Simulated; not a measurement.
LiMg: what symmetry allows forces and stress to be

```
CELL_PARAMETERS angstrom
4.93124 0.00000 0.00000
0.00000 3.16980 0.00000
0.00000 0.00000 5.00377
ATOMIC_POSITIONS crystal
Li 0.72548 0.00000 0.26850
Li 0.22548 0.00000 0.73150
Mg 0.27452 0.50000 0.22091
Mg 0.77452 0.50000 0.77909
```

The calculation used an electronic-structure code, DFT PBEsol, scalar-relativistic, plane waves, PAW.

Settings: cutoff 420 eV, Γ-centred mesh 8×12×8 on the computed 4-atom cell, Gaussian smearing of 0.10 eV; no spin polarisation.

This distorted cell has space group Pmc2_1, with 4 operations.

Task: Without a calculation: in which directions can each atom feel a force?

Result: A force must be left unchanged by every operation that keeps its atom in place, so it lies in the space that those operations leave fixed. Atoms that the group maps onto each other feel forces of one size.
| atom | site symmetry | operations at the site | equivalent to atom | allowed force (Cartesian) |
| --- | --- | --- | --- | --- |
| Li1 | m.. | 2 | 1 | in the plane normal to (0.00, 1.00, 0.00) |
| Li2 | m.. | 2 | 1 | in the plane normal to (0.00, 1.00, 0.00) |
| Mg3 | m.. | 2 | 3 | in the plane normal to (0.00, 1.00, 0.00) |
| Mg4 | m.. | 2 | 3 | in the plane normal to (0.00, 1.00, 0.00) |

That leaves 4 independent force components of 12, tied by 1 condition that the forces sum to zero, so 3 remain. A relaxation in this cell that keeps the symmetry moves the atoms in these directions alone.

Task: And the stress tensor?

Result: It must be invariant under the point group, which leaves 3 independent components: yz, xz, xy vanish.

Task: Do the computed values obey this?

Result: Yes. Forces (eV/Å):
```
Li1  0.557  0.000  0.126
Li2  0.557  0.000 -0.126
Mg3 -0.557  0.000  0.120
Mg4 -0.557  0.000 -0.120
```

Stress (GPa, compression positive, xx yy zz yz xz xy): 1.46 2.69 -0.41 0.00 0.00 0.00. The program imposes the same operations on density, forces and stress, so this confirms the analysis and is no independent test of the calculation.

Timing: the PBEsol single point behind this (4 atoms in its input) took 7.8 s of wall time on one thread (processor not recorded). Command: `dft run input.yaml --threads 1 --pin off --max-ram 1331MiB --backend cpu --events-out ev --progress --plain --runs-dir out`. The program was a development build.
